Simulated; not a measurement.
An input and the part of its output that reports the observables at the nuclei.

The cell is a computed structure from the Materials Project (it need not be an observed phase), atoms as given.

```yaml
crystal:
  lattice:
    - [6.0196405008, 0.0, 0.0]
    - [-2.9191194005, 6.9257001043, 0.0]
    - [-0.6534150934, -2.6404392545, 7.7154628219]
  atoms:
    - { symbol: Ba, position: [0.025477, 0.743793, 0.754362] }
    - { symbol: Pd, position: [0.256013, 0.74159, 0.2261] }
    - { symbol: I, position: [0.330732, 0.384662, 0.924724] }
    - { symbol: I, position: [0.332403, 0.441996, 0.443458] }
    - { symbol: I, position: [0.635242, 0.088115, 0.601279] }
    - { symbol: I, position: [0.712038, 0.047064, 0.093123] }
    - { symbol: O, position: [0.142796, 0.53369, 0.986715] }
    - { symbol: O, position: [0.449732, 0.389708, 0.138227] }
    - { symbol: O, position: [0.058236, 0.138647, 0.84525] }
    - { symbol: O, position: [0.116651, 0.528971, 0.344701] }
    - { symbol: O, position: [0.200603, 0.450261, 0.639201] }
    - { symbol: O, position: [0.609595, 0.683086, 0.526517] }
    - { symbol: O, position: [0.322504, 0.954505, 0.456757] }
    - { symbol: O, position: [0.657394, 0.344681, 0.63238] }
    - { symbol: O, position: [0.506557, 0.050709, 0.792911] }
    - { symbol: O, position: [0.375504, 0.953016, 0.102865] }
    - { symbol: O, position: [0.841978, 0.08594, 0.31619] }
    - { symbol: O, position: [0.720665, 0.806237, 0.979289] }
kpoints:
  mp_grid: { grid: [4, 4, 3] }
scf:
  occupations: { method: fermi_dirac, width: 0.02 }
hamiltonian:
  xc: pbe
  pseudopotentials: { kind: paw }
output:
  forces: true
  stress: true
  populations: true
  efg:
    quadrupole_moments_barn: { Ba: 0.236, Pd: 0.66, I: -0.68822, O: -0.02558 }
    contact_densities: true
```

```sh
dft run input.yaml --threads 1 --pin off --max-ram 2560MiB --backend cpu --events-out ev --progress --plain --runs-dir out
```

Of the output, the block on the nuclei alone is shown; the set-up, the SCF iterations, energies, forces and stress are cut. One atom of each set with nearly equal values is shown.

```
--- PAW observables at the nuclei: V_zz in 10²¹ V/m², potentials from the cell's mean, atoms counted from 1 ---
  atom   1  Ba V_zz =   +10.127858   η = 0.6084   by run symmetry: allowed   C_q = +57.7942 MHz
            electrostatic potential = -9621.479888 V   contact ρ = 2065453.749938 e/Å³
  atom   2  Pd V_zz =   -16.085694   η = 0.0856   by run symmetry: allowed   C_q = -256.7072 MHz
            electrostatic potential = -7242.209771 V   contact ρ = 865638.717628 e/Å³
  atom   3  I  V_zz =   -48.326794   η = 0.1130   by run symmetry: allowed   C_q = +804.2103 MHz
            electrostatic potential = -8883.798965 V   contact ρ = 1604002.705360 e/Å³
  atom   4  I  V_zz =   -50.432878   η = 0.0177   by run symmetry: allowed   C_q = +839.2578 MHz
            electrostatic potential = -8883.766330 V   contact ρ = 1604002.773107 e/Å³
  atom   5  I  V_zz =   -46.367433   η = 0.0474   by run symmetry: allowed   C_q = +771.6044 MHz
            electrostatic potential = -8883.652856 V   contact ρ = 1604002.653950 e/Å³
  atom   6  I  V_zz =   -48.851133   η = 0.1834   by run symmetry: allowed   C_q = +812.9359 MHz
            electrostatic potential = -8883.806706 V   contact ρ = 1603996.355598 e/Å³
  atom   7  O  V_zz =   +13.669895   η = 0.8399   by run symmetry: allowed   C_q = -8.4551 MHz
            electrostatic potential = -621.561182 V   contact ρ = 2160.038761 e/Å³
  atom   8  O  V_zz =   +13.648293   η = 0.1887   by run symmetry: allowed   C_q = -8.4418 MHz
            electrostatic potential = -622.202955 V   contact ρ = 2161.230975 e/Å³
  atom   9  O  V_zz =   +13.968453   η = 0.1012   by run symmetry: allowed   C_q = -8.6398 MHz
            electrostatic potential = -622.082483 V   contact ρ = 2160.468735 e/Å³
  atom  10  O  V_zz =   +14.093546   η = 0.7493   by run symmetry: allowed   C_q = -8.7172 MHz
            electrostatic potential = -621.691601 V   contact ρ = 2160.509905 e/Å³
  atom  11  O  V_zz =   +13.432997   η = 0.1427   by run symmetry: allowed   C_q = -8.3086 MHz
            electrostatic potential = -622.192342 V   contact ρ = 2160.342817 e/Å³
  atom  12  O  V_zz =   +14.766482   η = 0.1681   by run symmetry: allowed   C_q = -9.1334 MHz
            electrostatic potential = -622.127144 V   contact ρ = 2160.567149 e/Å³
  atom  13  O  V_zz =   +13.562869   η = 0.8117   by run symmetry: allowed   C_q = -8.3889 MHz
            electrostatic potential = -621.549222 V   contact ρ = 2160.454393 e/Å³
  atom  14  O  V_zz =   +14.160565   η = 0.2080   by run symmetry: allowed   C_q = -8.7586 MHz
            electrostatic potential = -622.022360 V   contact ρ = 2160.394279 e/Å³
  atom  15  O  V_zz =   +13.520358   η = 0.0208   by run symmetry: allowed   C_q = -8.3626 MHz
            electrostatic potential = -622.040234 V   contact ρ = 2160.406537 e/Å³
  atom  16  O  V_zz =   +13.692358   η = 0.6946   by run symmetry: allowed   C_q = -8.4690 MHz
            electrostatic potential = -621.542941 V   contact ρ = 2160.395647 e/Å³
  atom  17  O  V_zz =   +13.137177   η = 0.3993   by run symmetry: allowed   C_q = -8.1256 MHz
            electrostatic potential = -622.166684 V   contact ρ = 2161.283839 e/Å³
  atom  18  O  V_zz =   +14.681264   η = 0.1956   by run symmetry: allowed   C_q = -9.0807 MHz
            electrostatic potential = -622.114782 V   contact ρ = 2160.607515 e/Å³
```

The run took 2.1 min of wall time (2.1 min of CPU time) and 1.1 GiB at its peak, on 1 thread of Intel Xeon Platinum 8259CL CPU @ 2.50GHz (Skylake/Cascade Lake) (x86_64; 44 cores open to the job, memory cap 2.5 GiB, no GPU), a shared host with a load of 0.6 a core.

Without spin–orbit coupling the gradients at and beside I can be off by some per cent, at some sites by more. With these PAW files V_zz is typically within 2 to 3 % of all-electron values, but misses above 10 % occur on Pd.
